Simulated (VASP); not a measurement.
# CuCl (Nantokite) (F-43m) in VASP: a series of runs, part 3 of 3

VASP 6.6.1.

### 6 Optical spectrum, PBE

Input file INCAR:

```
SYSTEM = CuCl
ALGO = Normal
CSHIFT = 0.1
EDIFF = 1E-6
ENCUT = 520
GGA = PE
ISIF = 2
ISMEAR = 0
LASPH = .True.
LCHARG = .False.
LOPTICS = .True.
LREAL = .False.
LWAVE = .False.
NBANDS = 41
NEDOS = 2000
NELM = 80
PREC = Accurate
SIGMA = 0.03
```

Input file KPOINTS:

```
k-points
0
Gamma
  10 10 10
  0 0 0
```

Input file POSCAR:

```
CuCl                                    
1.0
    0.0000000000      2.6497729766      2.6497729766
    2.6497729766      0.0000000000      2.6497729766
    2.6497729766      2.6497729766      0.0000000000
  Cu              Cl            
     1     1
Direct
     0.0000000000000000    0.0000000000000000    0.0000000000000000
     0.2500000000000000    0.2500000000000000    0.2500000000000000
```

Potentials or basis: VASP PAW PBE potentials, release 64 (Cu, Cl).

The run is started by

```console
$ cat potpaw_PBE.64/Cu/POTCAR potpaw_PBE.64/Cl/POTCAR > POTCAR
$ mpirun -np 1 vasp_std > vasp.out
```

OUTCAR:

```text
SYSTEM = CuCl
   EDIFF = 1E-6
   ENCUT = 520
   GGA = PE
   ISIF = 2
   ISMEAR = 0
   LASPH = .True.
   LREAL = .False.
   NELM = 80
   PREC = Accurate

 ion  position               nearest neighbor table
   1  0.000  0.000  0.000-   2 2.29   2 2.29   2 2.29   2 2.29
   2  0.250  0.250  0.250-   1 2.29   1 2.29   1 2.29   1 2.29

  LATTYP: Found a face centered cubic cell.
 ALAT       =     5.2995459532

  Lattice vectors:

 A1 = (   0.0000000000,   2.6497729766,   2.6497729766)
 A2 = (   2.6497729766,   0.0000000000,   2.6497729766)
 A3 = (   2.6497729766,   2.6497729766,   0.0000000000)

Analysis of symmetry for initial positions (statically):
=====================================================================
 Subroutine PRICEL returns:
 Original cell was already a primitive cell.

 Routine SETGRP: Setting up the symmetry group for a
 face centered cubic supercell.

 Subroutine GETGRP returns: Found 24 space group operations
 (whereof 24 operations were pure point group operations)
 out of a pool of 48 trial point group operations.

The static configuration has the point symmetry T_d .

Analysis of symmetry for dynamics (positions and initial velocities):
[... 768 lines left out ...]
      0.00000      0.00000      0.00000         0.000000      0.000000      0.000000
      1.32489      1.32489      1.32489        -0.000000     -0.000000     -0.000000
 -----------------------------------------------------------------------------------
    total drift:                               -0.000000     -0.000000      0.000000

  FREE ENERGIE OF THE ION-ELECTRON SYSTEM (eV)
  ---------------------------------------------------
  free  energy   TOTEN  =        -6.3079648903 eV

  energy  without entropy=       -6.3079648903  energy(sigma->0) =       -6.30796489

 electrical conductivity sigma (Mega S m-1) (frequency dependency in vasprun.xml)
  --------------------------------------------------------------------------------------
       0.000      -0.000      -0.000
       0.000       0.000       0.000
      -0.000       0.000       0.000

  frequency dependent IMAGINARY DIELECTRIC FUNCTION (independent particle, no local field effects) density-density
     E(ev)      X         Y         Z        XY        YZ        ZX
  --------------------------------------------------------------------------------------------------------------
     0.00000     0.00000     0.00000     0.00000     0.00000     0.00000     0.00000
     0.77982     0.62721     0.62721     0.62721    -0.00000    -0.00000     0.00000
     1.55964     0.62038     0.62038     0.62038    -0.00000    -0.00000     0.00000
     2.33946     1.13755     1.13755     1.13755    -0.00000    -0.00000     0.00000
     3.11928     1.19160     1.19160     1.19160    -0.00000    -0.00000     0.00000
     3.89910     1.96994     1.96994     1.96994    -0.00000    -0.00000     0.00000
[... 92 lines left out ...]
    76.42229     0.00022     0.00022     0.00022    -0.00000    -0.00000     0.00000
    77.20211     0.00021     0.00021     0.00021    -0.00000    -0.00000     0.00000

  frequency dependent      REAL DIELECTRIC FUNCTION (independent particle, no local field effects) density-density
     E(ev)        X           Y           Z          XY          YZ          ZX
  --------------------------------------------------------------------------------------------------------------
     0.00000     5.57849     5.57849     5.57849    -0.00000    -0.00000     0.00000
     0.77982     5.08907     5.08907     5.08907    -0.00000    -0.00000     0.00000
     1.55964     4.76995     4.76995     4.76995    -0.00000    -0.00000     0.00000
     2.33946     4.67632     4.67632     4.67632    -0.00000     0.00000    -0.00000
     3.11928     5.17906     5.17906     5.17906    -0.00000    -0.00000    -0.00000
     3.89910     5.50863     5.50863     5.50863    -0.00000    -0.00000    -0.00000
[... 92 lines left out ...]
    76.42229     0.92551     0.92551     0.92551     0.00000    -0.00000     0.00000
    77.20211     0.92718     0.92718     0.92718     0.00000    -0.00000     0.00000

  frequency dependent IMAGINARY DIELECTRIC FUNCTION (independent particle, no local field effects) current-current
     E(ev)      X         Y         Z        XY        YZ        ZX
  --------------------------------------------------------------------------------------------------------------
     0.00000    23.46161    23.46161    23.46161     0.00000    -0.00000     0.00000
     0.77982     1.65972     1.65972     1.65972     0.00000    -0.00000     0.00000
     1.55964     1.09933     1.09933     1.09933     0.00000    -0.00000    -0.00000
     2.33946     1.44758     1.44758     1.44758    -0.00000    -0.00000     0.00000
     3.11928     1.45732     1.45732     1.45732    -0.00000    -0.00000     0.00000
     3.89910     2.20025     2.20025     2.20025     0.00000     0.00000    -0.00000
[... 92 lines left out ...]
    76.42229     0.00002     0.00002     0.00002     0.00000     0.00000     0.00000
    77.20211     0.00002     0.00002     0.00002     0.00000     0.00000     0.00000

  frequency dependent      REAL DIELECTRIC FUNCTION (independent particle, no local field effects) current-current
     E(ev)        X           Y           Z          XY          YZ          ZX
  --------------------------------------------------------------------------------------------------------------
     0.00000     5.52959     5.52959     5.52959    -0.00000    -0.00000    -0.00000
     0.77982     4.93829     4.93829     4.93829    -0.00000    -0.00000    -0.00000
     1.55964     4.69523     4.69523     4.69523    -0.00000    -0.00000    -0.00000
     2.33946     4.57955     4.57955     4.57955    -0.00000    -0.00000    -0.00000
     3.11928     5.10268     5.10268     5.10268    -0.00000     0.00000    -0.00000
     3.89910     5.40669     5.40669     5.40669     0.00000    -0.00000    -0.00000
[... 92 lines left out ...]
    76.42229     0.92552     0.92552     0.92552     0.00000     0.00000     0.00000
    77.20211     0.92718     0.92718     0.92718     0.00000     0.00000     0.00000
```

stdout:

```text
POSCAR found type information on POSCAR CuCl
 POSCAR found :  2 types and       2 ions
 scaLAPACK will be used
 LDA part: xc-table for (Slater+PW92), standard interpolation
 POSCAR, INCAR and KPOINTS ok, starting setup
 FFT: planning ... GRIDC
 FFT: planning ... GRID_SOFT
 FFT: planning ... GRID
 WAVECAR not read
 entering main loop
 optical routines
 imaginary and real dielectric function
 recalculating local potential from charge density
 direction            1
 direction            2
 direction            3
```

Wall time 40 s (1 thread of AMD EPYC 9R45 (Zen 5), shared host); peak memory 0.19 GiB.

Results:

```yaml
Free_energy: -6.3080 eV
Pressure: 4.1 GPa
Band_gap_on_the_k_mesh: 0.67 eV, direct
```

Levels at points of the mesh, in eV from the valence-band top:
```tsv
k point	band 6	band 7	band 8	band 9	band 10	band 11	band 12	band 13
(0.00, 0.00, 0.00)	-1.70	0.00	0.00	0.00	0.67	6.74	6.74	6.74
(0.50, 0.00, 0.00)	-1.62	-1.55	-0.64	-0.64	3.01	7.07	7.19	7.19
(0.50, 0.50, 0.00)	-1.57	-1.48	-1.27	-1.27	3.39	4.59	9.11	11.43
```

Dielectric function (mean over the directions given):
```tsv
energy (eV)	real part	imaginary part
0.31	5.69	0.09
1.33	4.72	1.03
2.34	4.68	1.14
3.35	5.48	1.02
4.45	6.45	1.70
5.46	5.42	3.04
6.47	4.06	5.16
7.49	3.63	4.13
8.58	2.39	5.47
9.59	0.45	4.41
10.61	0.23	3.64
11.62	-0.51	2.70
12.71	-1.47	3.25
13.72	-0.94	1.84
14.74	-0.54	1.44
15.75	-0.25	1.06
16.84	-0.06	0.99
17.86	0.01	0.93
18.87	0.16	0.94
19.96	0.13	0.82
```

Caveat: spectra need much finer meshes, so this one isn't converged; independent-particle spectra lack excitons.

### 7 Summary

```tsv
task	level	potentials or basis	k mesh	monkhorst-Pack mesh	gap on the mesh (eV)	pressure (GPa)
band structure	PBE	VASP PAW PBE potentials, release 64 (Cu, Cl)	10 × 10 × 10	-	0.67	4.2
band structure	LDA	VASP PAW LDA potentials, release 64 (Cu, Cl)	10 × 10 × 10	-	0.55	-3.2
band structure	r2SCAN	VASP PAW PBE potentials, release 64 (Cu, Cl)	10 × 10 × 10	-	1.03	2.1
dielectric tensor	PBE	VASP PAW PBE potentials, release 64 (Cu, Cl)	14 × 14 × 14	yes	-	-
optical spectrum	PBE	VASP PAW PBE potentials, release 64 (Cu, Cl)	10 × 10 × 10	-	0.67	4.1
```

Alike in all rows: no spin polarisation; cell as given; cutoff (eV) 520; smearing gaussian 0.03 eV.

Caveats: the PAW data sets were made with another functional, which shifts forces and pressure a little (some runs); spectra need much finer meshes, so this one isn't converged (some runs); independent-particle spectra lack excitons (some runs).

Absolute energies hang on the potentials; compare differences alone.

### 8 Against experiment

Step 2. Measured gap of CuCl: 3.399 eV (direct; 4.2 K; a printed reference work, data compilation). This calculation gives 0.67 eV (-2.73 eV). So large a miss can be the level of theory's own, or it may mean another phase, state or a wrong row. The value is that of PBE, without temperature or zero-point motion. Semilocal functionals fall short of measured gaps as a rule.

Step 3. A measured gap of CuCl is 3.399 eV (direct; 4.2 K; a printed reference work, data compilation); the calculated 0.55 eV misses it by -2.85 eV. So large a miss can be the level of theory's own, or it may mean another phase, state or a wrong row. The value is that of LDA, without temperature or zero-point motion. Semilocal functionals fall short of measured gaps as a rule.

Step 4. A measured gap of CuCl is 3.399 eV (direct; 4.2 K; a printed reference work, data compilation); the calculated 1.03 eV misses it by -2.37 eV. So large a miss can be the level of theory's own, or it may mean another phase, state or a wrong row. The value is that of r2SCAN, without temperature or zero-point motion.

Step 6. Against the measured gap of CuCl, 3.399 eV (direct; 4.2 K; a printed reference work, data compilation), the calculated 0.67 eV is off by -2.73 eV. So large a miss can be the level of theory's own, or it may mean another phase, state or a wrong row. The value is that of PBE on a finite k mesh, which can miss the band edges, without temperature or zero-point motion. Semilocal functionals fall short of measured gaps as a rule.
